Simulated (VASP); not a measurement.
# EDIFFG for one kind of calculation, D ln c / d ln a, c relaxed at each in-plane lattice against biaxial modulus

VASP 6.6.1, response to an epitaxial strain with PBE. Wanted: D ln c / d ln a, c relaxed at each in-plane lattice within 0.03 d ln c / d ln a; biaxial modulus within 3 %.

How a row was found: one setting at a time is tightened, the rest of the input stays as it is, and the loosest value from which all tighter runs agree with the tightest within half of the tolerance is taken.

In 7 of the 9 materials the D ln c / d ln a, c relaxed at each in-plane lattice asks for a tighter value than the biaxial modulus, and in 2 both need the same.

| Material | D ln c / d ln a, c relaxed at each in-plane lattice: EDIFFG | Biaxial modulus: EDIFFG |
|---|---|---|
| AgI (F-43m) | -0.002 | -0.002 |
| AlP (F-43m) | -0.005 | -0.02 |
| BeS (F-43m) | -0.005 | -0.02 |
| MgS (P6_3mc) | -0.005 | -0.01 |
| InAs (F-43m) | -0.005 | -0.01 |
| MgTe (F-43m) | -0.01 | -0.01 |
| HfO₂ (Fm-3m) | -0.01 | ≤ -0.05 |
| SiC (F-43m) | -0.01 | ≤ -0.05 |
| MgO (P6_3/mmc) | -0.02 | ≤ -0.05 |

A ≤ means that even the loosest run tried was enough; a > means that the value before the tightest run was still off, so the need isn't settled.

Run times: 9 timed runs behind this (PBE relaxation; inputs of 4 to 12 atoms) took 25 min to 3.2 h of wall time each (median 44 min), on 4 MPI ranks of various AMD EPYC and Intel Xeon processors. Launch command: `mpirun -np 4 vasp_std > vasp.out`. The hosts were shared with other jobs.
